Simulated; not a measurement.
**Response of BeSe to small distortions**

```xyz
2
Lattice="0.0000 2.5350 2.5350 2.5350 0.0000 2.5350 2.5350 2.5350 0.0000" Properties=species:S:1:pos:R:3 pbc="T T T"
Be    0.0000    0.0000    0.0000
Se    3.8025    3.8025    3.8025
```

Atom numbers follow the list: Be1, Se2.

The cell is COD entry 9008837, as deposited and not checked against the literature; nothing was relaxed. It differs from other determinations.

Theory: DFT, PBEsol, PAW with the program's default frozen-core files, scalar-relativistic.

Settings: a Γ-centred 10×10×10 k mesh, Fermi–Dirac smearing of 0.03 eV, cutoff 420 eV, no spin polarisation; the PAW files were made with PBE, and the program remakes their frozen cores for this functional.

The unchanged cell is at 2.94 GPa.

Semilocal functionals give too small gaps.

x, y and z are the Cartesian axes of the cell as listed; fractional coordinates follow a strain, and an engineering shear is twice the off-diagonal strain component.

Vzz stands for the principal value of largest size of the field-gradient tensor, whatever its axis.

One change gave: energy change +1.4 meV/atom; stress change (xx, yy, zz, yz, xz, xy) 0.04, 0.04, 0.04, 0.92, 0.92, 0.92 GPa, compression positive; change of the force on Be1 (0.061, 0.061, 0.061) eV/Å; Vzz in 10²¹ V/m²: Be1 0 → -0.04 (η = 0.00), Se2 0 → -0.96 (η = 0.00); gap on the k mesh 2.39 → 2.35 eV. Which change was it?
A. equal xy, yz and zx engineering shear strains of +3 %
B. equal xy, yz and zx engineering shear strains of +1 %
C. equal xy, yz and zx engineering shear strains of -2 %
D. equal xy, yz and zx engineering shear strains of -3 %
E. equal xy, yz and zx engineering shear strains of -1 %
F. equal xy, yz and zx engineering shear strains of +2 %

E. For equal xy, yz and zx engineering shear strains of -3 %: energy change +13.3 meV/atom; stress change (xx, yy, zz, yz, xz, xy) 0.34, 0.34, 0.34, 2.88, 2.88, 2.88 GPa, compression positive; change of the force on Be1 (0.209, 0.209, 0.209) eV/Å; Vzz in 10²¹ V/m²: Be1 0 → -0.12 (η = 0.00), Se2 0 → -2.96 (η = 0.00); gap on the k mesh 2.39 → 2.26 eV. For equal xy, yz and zx engineering shear strains of +2 %: energy change +5.4 meV/atom; stress change (xx, yy, zz, yz, xz, xy) 0.14, 0.14, 0.14, -1.74, -1.74, -1.74 GPa, compression positive; change of the force on Be1 (-0.101, -0.101, -0.101) eV/Å; Vzz in 10²¹ V/m²: Be1 0 → 0.08 (η = 0.00), Se2 0 → 1.87 (η = 0.00); gap on the k mesh 2.39 → 2.33 eV. For equal xy, yz and zx engineering shear strains of -2 %: energy change +5.8 meV/atom; stress change (xx, yy, zz, yz, xz, xy) 0.15, 0.15, 0.15, 1.88, 1.88, 1.88 GPa, compression positive; change of the force on Be1 (0.131, 0.131, 0.131) eV/Å; Vzz in 10²¹ V/m²: Be1 0 → -0.08 (η = 0.00), Se2 0 → -1.95 (η = 0.00); gap on the k mesh 2.39 → 2.30 eV. For equal xy, yz and zx engineering shear strains of +1 %: energy change +1.4 meV/atom; stress change (xx, yy, zz, yz, xz, xy) 0.04, 0.04, 0.04, -0.88, -0.88, -0.88 GPa, compression positive; change of the force on Be1 (-0.054, -0.054, -0.054) eV/Å; Vzz in 10²¹ V/m²: Be1 0 → 0.04 (η = 0.00), Se2 0 → 0.94 (η = 0.00); gap on the k mesh 2.39 → 2.36 eV. For equal xy, yz and zx engineering shear strains of +3 %: energy change +12.0 meV/atom; stress change (xx, yy, zz, yz, xz, xy) 0.31, 0.31, 0.31, -2.56, -2.56, -2.56 GPa, compression positive; change of the force on Be1 (-0.141, -0.141, -0.141) eV/Å; Vzz in 10²¹ V/m²: Be1 0 → 0.12 (η = 0.00), Se2 0 → 2.79 (η = 0.00); gap on the k mesh 2.39 → 2.29 eV.

Time and hardware: 7 timed runs behind this (inputs of 2 atoms) took 5 to 19 s of wall time each (median 5.8 s), on one thread of Arm Neoverse V1 or Arm Neoverse V2. Launch command: `dft run input.yaml --threads 1 --pin off --max-ram 3072MiB --backend cpu --events-out ev --progress --plain --runs-dir out`. The hosts were shared, so the times are rough. The program was a development build.
